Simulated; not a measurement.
# Carriers in CdSe (F-43m)

```
CELL_PARAMETERS angstrom
0.00000 3.06678 3.06678
3.06678 0.00000 3.06678
3.06678 3.06678 0.00000
ATOMIC_POSITIONS crystal
Cd 0.00000 0.00000 0.00000
Se 0.75000 0.75000 0.75000
```

Level of theory, where no other is named: r²SCAN, all-electron LAPW, scalar-relativistic. k mesh 6×6×6, fixed occupations, basis error target 1 meV/atom. The cell was relaxed by PAW under this functional. The structure is one entry of a database and needn't be the stable phase.

Extrema are searched on a 12×12×12 mesh and refined by Newton steps; masses come from band slopes 0.005 Å⁻¹ away, 1/m* = (1/ħ²) d²E/dk², negative for holes (the finite step makes the lightest masses up to about 3 % heavy). k is in units of the reciprocal vectors.

Q: Where are the band edges, and is the gap direct?

A: The valence maximum lies at Gamma (0.000, 0.000, 0.000) and the conduction minimum at Gamma (0.000, 0.000, 0.000), so the generalised Kohn-Sham gap of 1.044 eV is direct.

Q: What are the electron masses at the edge?

A: The principal masses are 0.0932, 0.0932, 0.0932 mₑ. One valley has a density-of-states mass (m₁m₂m₃)^(1/3) = 0.0932; the direction-averaged conductivity mass 3/Σ(1/mᵢ) is 0.0932 mₑ.

Q: Several bands lie at or near the hole edge, or its surface isn't an ellipsoid. What are the masses by direction?

A: 

| direction | branch from the edge | its level at the point (eV from the edge) | m*/mₑ |
| --- | --- | --- | --- |
| 100 | 1 | 0.000 | -0.7 |
| 100 | 2 | 0.000 | -0.7 |
| 100 | 3 | 0.000 | -0.0984 |
| 110 | 1 | 0.000 | -3.16 |
| 110 | 2 | 0.000 | -0.7 |
| 110 | 3 | 0.000 | -0.0887 |
| 111 | 1 | 0.000 | -1.46 |
| 111 | 2 | 0.000 | -1.46 |
| 111 | 3 | 0.000 | -0.0859 |
| 11-2 | 1 | 0.000 | -1.51 |
| 11-2 | 2 | 0.000 | -0.945 |
| 11-2 | 3 | 0.000 | -0.0886 |

Q: Along the Cartesian direction 001 the conduction slope is 0.4086 eV·Å one step out. What is it four steps out, and what does that say?

A: 1.591 eV·Å, 3.892 times the first; a parabola would give 4, so the band flattens (non-parabolic).

Q: What gap does PAW give in the same cell?

A: 1.038 eV, -6 meV from the LAPW value.

Q: Cells strained by ±0.5 % (all lengths, zz alone, equal engineering shears γ in yz, zx, xy; ions relaxed) give deformation potentials. How do the edge levels move, in eV per unit strain against the centre of the top valence set?

A: 

```tsv
point	k	side	bands	level (eV)	d/dlnV	d/dε_zz	d/dγ	split/ε_zz	split/γ
Gamma	0.00 0.00 0.00	valence	3	0.000	0.00	0.00	0.00*	3.13	6.65
Gamma	0.00 0.00 0.00	conduction	1	1.044	-2.25	-2.25	0.00*	–	–
X	0.50 0.50 0.00	valence	2	-1.791	3.35	6.09	0.00*	0.00	8.36
X	0.50 0.50 0.00	conduction	1	3.512	1.62	3.83	0.00*	–	–
X	0.50 0.00 0.50	valence	2	-1.791	3.35	1.98	0.00*	1.55	8.36
X	0.50 0.00 0.50	conduction	1	3.512	1.62	0.51	0.00*	–	–
L	0.00 0.50 0.00	valence	2	-0.719	1.39	1.39	-1.26	4.35	6.56
L	0.00 0.50 0.00	conduction	1	2.842	-1.51	-1.51	-3.19	–	–
L	0.50 0.50 0.50	valence	2	-0.719	1.39	1.39	3.79	4.35	0.00
L	0.50 0.50 0.50	conduction	1	2.842	-1.51	-1.51	9.57	–	–
```

For the triplet at Γ the single level moves against the pair by 3bε_zz and by 3√3 d (γ/2), so b = -1.04 eV and d = -2.56 eV.

Sets with another level within 0.15 eV are left out, since it mixes in under strain; the reference set stays in any case. Entries marked * vanish by symmetry to first order; what they show is the residue of the finite step. These cells use a basis error target of 0.5 meV/atom.

Keep in mind: no spin-orbit coupling on heavy atoms; semilocal gaps are low, and what follows the gap (onsets, screening, light masses) shifts with it; without spin-orbit coupling, bands that meet at the valence top are not the light and heavy holes of experiment; the frozen-core PAW files of the compared runs were fitted under PBE, their cores solved anew for this functional.

Timing: 12 timed runs behind this (inputs of 2 atoms) needed 10 s to 1.8 min of wall time each (median 33 s), on one thread of Arm Neoverse V1. For example: r2SCAN band structure, 1.8 min. Launch command: `dft run input.yaml --threads 1 --pin off --max-ram 3072MiB --backend cpu --events-out ev --progress --plain --runs-dir out`. The hosts were shared with other jobs. The program was a development build.
